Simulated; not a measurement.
Computed with DFT r2SCAN, scalar-relativistic, plane waves, PAW. All cells share a 500 eV cutoff and Γ-centred k meshes spaced at most 0.3 Å⁻¹ (0.19 for metals, 2π included).

These are static lattice energies at zero pressure. The comparison covers the computed candidates alone. For metals, differences of a few meV/atom aren't resolved. No run is spin-polarised.

16 distinct structures were compared, and only named types are asked about.

Q: Which is lower for Na, the omega or the fcc structure, and by how much?

A: The fcc structure, by 12 meV/atom. It takes 37.7 Å³/atom against 38.0.

Q: Which is lower for Na, the beta-tungsten (A15) or the simple hexagonal structure, and by how much?

A: The beta-tungsten (A15) structure, by 53 meV/atom. It takes 38.0 Å³/atom against 38.8.

Q: Which is lower for Na, the samarium (9R) or the beta-tungsten (A15) structure, and by how much?

A: The samarium (9R) structure, by 16 meV/atom. It takes 37.9 Å³/atom against 38.0.

Timing: 28 of the runs behind this (r2SCAN cell relaxation) took 5.8 s to 12 min of wall time each (median 64 s), on 1 to 8 threads of various Arm Neoverse and Intel Xeon processors (where recorded). Some hosts were shared, so the times are rough. The program was a development build.
